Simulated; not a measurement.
## BaTiO3: Quadrupolar parameters

The cell is an entry of the Crystallography Open Database (COD), its atoms then relaxed with PBE in this cell.

```
Ba Ti O
1.0
     2.82737    1.63238    2.31839
    -2.82737    1.63238    2.31839
     0.00000   -3.26476    2.31839
Ba Ti O
1 1 3
Direct
  0.99759 0.99759 0.99759
  0.48572 0.48572 0.48572
  0.50980 0.50980 0.01629
  0.01629 0.50980 0.50980
  0.50980 0.01629 0.50980
```

Atom numbers follow the list; atoms alike are taken as one site, whose name carries the number of the first.

Method: Kohn–Sham DFT, PBE, plane waves and PAW (field gradients read without the response of the frozen cores, which leaves them typically 4 to 6 % off), scalar-relativistic, 420 eV cutoff, Γ-centred 5×5×5 k-points, Fermi–Dirac smearing 0.02 eV.

V_zz is the principal component of the electric field gradient with the largest magnitude, η = (V_xx − V_yy)/V_zz and C_Q = eQV_zz/h.

137Ba: I = 3/2, Q = 236.0 mb; 49Ti: I = 7/2, Q = 247.0 mb; ¹⁷O: I = 5/2, Q = -25.58 mb. Q values from Pyykkö, Mol. Phys. 116, 1328 (2018).

(1) Which values are expected at the nuclei?

Results:

(1) 

```json
{"site": "Ba", "atoms (order as listed)": "1", "first shell": "12 O at 2.77–2.91 Å", "V_zz (10²¹ V/m²)": "0.32", "η": "0.00", "C_Q (MHz)": "1.85"}
{"site": "Ti", "atoms (order as listed)": "2", "first shell": "6 O at 1.88–2.13 Å", "V_zz (10²¹ V/m²)": "1.13", "η": "0.00", "C_Q (MHz)": "6.77"}
{"site": "O", "atoms (order as listed)": "3, 4, 5", "first shell": "2 Ti at 1.88–2.13 Å, angle 172°; also 4 Ba at 2.77–2.91 Å", "V_zz (10²¹ V/m²)": "2.28", "η": "0.02", "C_Q (MHz)": "-1.41"}
```

An axis of threefold or higher order runs through Ba and Ti, so V_zz lies along it and η is zero. At O V_zz points along the line of its two bonds (within 3°).

At this cell the principal stresses reach 5 GPa in size with PBE, which can matter for small gradients. Without spin–orbit coupling (the program notes it for Ba) the gradients can shift by some per cent, and by up to a factor of two, as the program warns.

The relaxation (6 steps) took 10 s of wall time (9.9 s of CPU time) and 0.43 GiB at its peak, on 1 thread of AMD EPYC 9R14 (Zen 4) (x86_64; 16 cores open to the job, memory cap 3.0 GiB, no GPU), a shared host with a load of 0.2 a core.
